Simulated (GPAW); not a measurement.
# PdRh (R-3m) in GPAW: reference runs

Reference runs on PdRh: the cell as given.

All numbers are computed with GPAW 26.7.0; they aren't measurements. Logs are shortened: lines on timing, memory, paths and dates and some standing lists are left out, and cuts for length are marked. The log counts tension as positive stress, the text compression.

### Step 1. Starting point

The structure is trigonal, space group R-3m (No. 166). The conventional cell has a = 2.758 Å, b = 2.758 Å, c = 13.486 Å, α = 90.00°, β = 90.00°, γ = 120.00°. Around Pd (site symmetry -3m) lie 6 Rh at 2.75 Å and 6 Pd at 2.76 Å. Rh (site symmetry -3m) is surrounded by 6 Pd at 2.75 Å and 6 Rh at 2.76 Å.

The cell comes from a database or a generator and needn't be the stable form of this composition.

### Step 2. Single point, PBE

run.py reads:

```python
from ase import Atoms
from ase.dft.bandgap import bandgap
from ase.io import write
from ase.units import Bohr, GPa
from gpaw import GPAW, PW
from gpaw.elf import elf_from_dft_calculation

atoms = Atoms(['Pd', 'Rh'],
              cell=[[1.3792149729, 0.7962901359, 4.4952460509],
                    [-1.3792149729, 0.7962901359, 4.4952460509],
                    [0.0, -1.5925802718, 4.4952460509]],
              scaled_positions=[[0.0, 0.0, 0.0],
                                [0.5, 0.5, 0.5]],
              pbc=True)

calc = GPAW(mode=PW(600),
            xc='PBE',
            kpts={'size': (11, 11, 11), 'gamma': True},
            occupations={'name': 'fermi-dirac', 'width': 0.05},
            nbands=29,
            convergence={'density': 1e-05, 'energy': 1e-05},
            maxiter=150,
            txt='gpaw.txt')
atoms.calc = calc
energy = atoms.get_potential_energy()
forces = atoms.get_forces()
stress = atoms.get_stress()
calc.write('gs.gpw')
write('result.traj', atoms)
print(f'Energy: {energy:.6f} eV')
print('Forces (eV/A):')
print(forces.round(4))
print('Stress (GPa):', (stress / GPa).round(3))
print('Fermi level:', round(calc.get_fermi_level(), 4), 'eV')
print(f'Gap: {bandgap(calc)[0]:.4f} eV, direct: {bandgap(calc, direct=True)[0]:.4f} eV')

# fields on the real-space grid
write('density.cube', atoms, data=calc.get_pseudo_density() * Bohr**3)
write('potential.cube', atoms, data=calc.get_electrostatic_potential())
write('elf.cube', atoms, data=elf_from_dft_calculation(calc).data)
```

Potentials or basis: GPAW PAW data sets (gpaw-data 1.2.1), pw.

Run with:

```sh
OMP_NUM_THREADS=1 python run.py
```

gpaw.txt:

```text
__  _  _
 | _ |_)|_||  |
 |__||  | ||/\| - 26.7.0

Input parameters:
  mode=PW(ecut=600.0),
  convergence={'density': 1e-05, 'energy': 1e-05},
  kpts=MonkhorstPack(size=(11, 11, 11), gamma=True),
  maxiter=150,
  nbands=29,
  occupations=Occupations(name='fermi-dirac', width=0.05),
  xc=XC(name='PBE')

Diagonalizing LCAO Hamiltonian
Converting LCAO to pw mode

       Rh

       Pd

Atoms  # Å, Bohr magnetons
|   | symbol |        x |        y |        z |    initial magnetic moments |
|---|--------|----------|----------|----------|-----------------------------|
| 0 |     Pd | 0.000000 | 0.000000 | 0.000000 | ( 0.0000,  0.0000,  0.0000) |
| 1 |     Rh | 0.000000 | 0.000000 | 6.742869 | ( 0.0000,  0.0000,  0.0000) |

Unit cell  # Å
| periodic |         x |         y |        z |  lengths |    angles |
|----------|-----------|-----------|----------|----------|-----------|
|      yes |  1.379215 |  0.796290 | 4.495246 | 4.769020 | 33.620498 |
|      yes | -1.379215 |  0.796290 | 4.495246 | 4.769020 | 33.620498 |
|      yes |  0.000000 | -1.592580 | 4.495246 | 4.769020 | 33.620498 |

Number of symmetries: 12
Symmetry operations  # r_c * U_cc + t_c -> r_c
|    | kind |            matrix            |
|----|------|------------------------------|
|  0 |  E   |  1, 0, 0,  0, 1, 0,  0, 0, 1 |
|  1 |  σ   |  1, 0, 0,  0, 0, 1,  0, 1, 0 |
|  2 |  σ   |  0, 1, 0,  1, 0, 0,  0, 0, 1 |
|  3 |  C3  |  0, 1, 0,  0, 0, 1,  1, 0, 0 |
|  4 |  C3  |  0, 0, 1,  1, 0, 0,  0, 1, 0 |
|  5 |  σ   |  0, 0, 1,  0, 1, 0,  1, 0, 0 |
|  6 |  C2  |  0, 0,-1,  0,-1, 0, -1, 0, 0 |
|  7 |  S6  |  0, 0,-1, -1, 0, 0,  0,-1, 0 |
|  8 |  S6  |  0,-1, 0,  0, 0,-1, -1, 0, 0 |
|  9 |  C2  |  0,-1, 0, -1, 0, 0,  0, 0,-1 |
| 10 |  C2  | -1, 0, 0,  0, 0,-1,  0,-1, 0 |
| 11 |  i   | -1, 0, 0,  0,-1, 0,  0, 0,-1 |

BZ-sampling:
  Number of BZ points: 1331
  Number of IBZ points: 146

  Monkhorst-Pack size: [11, 11, 11]
  Monkhorst-Pack shift: [0, 0, 0]

K-points  # in reciprocal-cell coordinates
|     |                                coordinates |     weight |
|-----|--------------------------------------------|------------|
|   0 | (  0.00000000,   0.00000000,   0.00000000) | 0.00075131 |
|   1 | (  0.09090909,   0.00000000,  -0.09090909) | 0.00450789 |
|   2 | (  0.09090909,   0.00000000,   0.00000000) | 0.00450789 |
|   3 | (  0.09090909,   0.09090909,  -0.09090909) | 0.00450789 |
|   4 | (  0.09090909,   0.09090909,   0.00000000) | 0.00450789 |
|   5 | (  0.09090909,   0.09090909,   0.09090909) | 0.00150263 |
|   6 | (  0.18181818,  -0.09090909,  -0.09090909) | 0.00450789 |
|   7 | (  0.18181818,   0.00000000,  -0.18181818) | 0.00450789 |
|   8 | (  0.18181818,   0.00000000,  -0.09090909) | 0.00901578 |
|   9 | (  0.18181818,   0.00000000,   0.00000000) | 0.00450789 |
| ... |                                            |            |
| 145 | (  0.45454545,   0.45454545,   0.45454545) | 0.00150263 |

Plane wave coefficients: 1020
Cutoff: 600.0 eV

Spin-components: 1 (collinear spins)
Bands:           29
Projectors:      12
Spin-degeneracy: 2
Datatype:        complex128

Parallelization:
  kpt:    1
  domain: 1
  band:   1

Density:
  Valence electrons: 31.0
  Components: 1
  Grid points: [27 27 27]
  Charge: 0.0  # |e|

Potential:
  Grid points: [27 27 27]

species:
  Pd:
    name:    Palladium
    Z:       46.0
    valence: 16
    core:    30
    charge:  0.0  # [|e|]
    compensation charges:
      type: gauss
      rc: 0.38  # [Å]
      lmax: 2
    cutoffs:
      filter: 2.38  # [Å]
      core: 2.28  # [Å]
    projectors
    | kind |    occ | energy [eV] | rcut [Å] |
    |------|--------|-------------|----------|
    |   5s |  0.000 |      -3.315 |    1.228 |
    |   4p |  6.000 |     -51.209 |    1.360 |
    |   5p |  0.000 |      -0.314 |    1.360 |
    |   4d | 10.000 |      -4.047 |    1.228 |
    |    s |        |      23.896 |    1.228 |
    |    d |        |      23.165 |    1.228 |

    Using partial waves for Pd as LCAO basis

  Rh:
    name:    Rhodium
    Z:       45.0
    valence: 15
    core:    30
    charge:  0.0  # [|e|]
    compensation charges:
      type: gauss
      rc: 0.38  # [Å]
      lmax: 2
    cutoffs:
      filter: 2.48  # [Å]
      core: 2.35  # [Å]
    projectors
    | kind |    occ | energy [eV] | rcut [Å] |
    |------|--------|-------------|----------|
    |   5s |  1.000 |      -4.297 |    1.270 |
    |   4p |  6.000 |     -50.429 |    1.381 |
    |   5p |  0.000 |      -0.852 |    1.381 |
    |   4d |  8.000 |      -5.942 |    1.244 |
    |    s |        |      22.915 |    1.270 |
    |    d |        |      21.270 |    1.244 |

    Using partial waves for Rh as LCAO basis

Reference energy: -267362.137718  # eV

eigensolver:
  PPCG
  Converge bands: occupied
  niter=2

density mixing:
  MSR1-Mixer
  Pratt-step length: 0.05
  Maximum mixing coefficient: 0.75
  Old densities: 10
  SVD Regularization: 0.005
  Good broyden scale: 1.0
  Trust region scale: 1.0
  Backstep threshold: 4.0
  History deletion threshold: 6.0
  Fourier metric: weight=20.0, sigma=0.015

occupation numbers:
  Fermi-Dirac:
    width: 0.0500  # eV

poisson solver:
  ecut: 4800.0  # eV

xc functional:
  name: PBE with 2 nearest neighbor stencil

convergence criteria:
- Maximum integral of absolute [dens]ity change: 1e-05 electrons / valence electron
- Maximum [total energy] change in last 3 cyles: 1e-05 eV / valence electron
- Maximum integral of absolute [eigenst]ate change: 4e-08 eV^2 / valence electron
maximum number of iterations: 150

SCF iterations
|iter     | |      energy | eigst |  dens |
|---------|-|-------------|-------|-------|
|iter:   1| |  -15.017167 | +0.08 |       |
|iter:   2| |  -12.471982 | -2.02 | -0.85 |
|iter:   3| |  -11.557804 | -2.18 | -1.06 |
|iter:   4| |  -11.133917 | -2.14 | -1.26 |
|iter:   5| |  -11.053849 | -2.96 | -1.58 |
|iter:   6| |  -11.041825 | -3.96 | -2.09 |
|iter:   7| |  -11.034897 | -3.48 | -2.26 |
|iter:   8| |  -11.034899 | -5.36 | -2.78 |
|iter:   9| |  -11.034963c| -5.48 | -3.24 |
|iter:  10| |  -11.034953c| -7.36 | -4.29 |
|iter:  11| |  -11.034955c| -8.39c| -4.59 |
|iter:  12| |  -11.034955c| -7.76c| -5.10c|

Converged in 12 steps
Energy contributions relative to reference atoms: (reference = -267362.137718)

Energy contributions:
  Kinetic:          -9.841184
  Coulomb:           2.148956
  Zero:             -0.219300
  External:          0.000000
  Xc:               -3.107132
  Entropy:          -0.032590
  Spinorbit:         0.000000
  ----------------------------
  Free energy:     -11.051249
  Extrapolated:    -11.034955

dipole moment: (-0.000000, -0.000000, -40.111612)  # |e|*Ang

Fermi level: 10.045
Eigenvalues  # (at kpt = [0.000, 0.000, 0.000])
| band index |      eig [eV] | occ [0-2] |
|------------|---------------|-----------|
|          0 |       -40.216 |     2.000 |
|        ... |               |           |
|          7 |         4.591 |     2.000 |
|          8 |         7.013 |     2.000 |
|          9 |         7.013 |     2.000 |
|         10 |         7.216 |     2.000 |
|         11 |         7.260 |     2.000 |
|         12 |         7.260 |     2.000 |
[... 8 lines left out ...]
|         21 |        31.545 |     0.000 |
|         22 |        31.545 |     0.000 |
|        ... |               |           |
|         28 |        37.057 |     0.000 |

No gap
No difference between direct/indirect transitions

Forces  # eV/Ang
|       x |       y |       z |
|---------|---------|---------|
| 0.00000 | 0.00000 | 0.00000 |  # Pd   0
| 0.00000 | 0.00000 | 0.00000 |  # Rh   1

Stress tensor  # eV/Ang^3
|         x |        y |         z |
|-----------|----------|-----------|
|  0.010016 | 0.000000 | -0.000000 |
|  0.000000 | 0.010016 | -0.000000 |
| -0.000000 | 0.000000 |  0.003450 |

# Writing to gs.gpw (mode='')
```

It took 3.9 min on 1 thread of Arm Neoverse V1, shared host; peak memory 0.26 GiB.

Results:

```yaml
Free_energy: -11.0512 eV
Pressure: -1.3 GPa
Band_gap_on_the_k_mesh: none (metal or under the smearing width)
```

Stress tensor (GPa, compression positive):
```
-1.60  0.00  0.00
 0.00 -1.60  0.00
 0.00  0.00 -0.55
```

Caveat: the program warned that so skewed a cell can give wrong results.
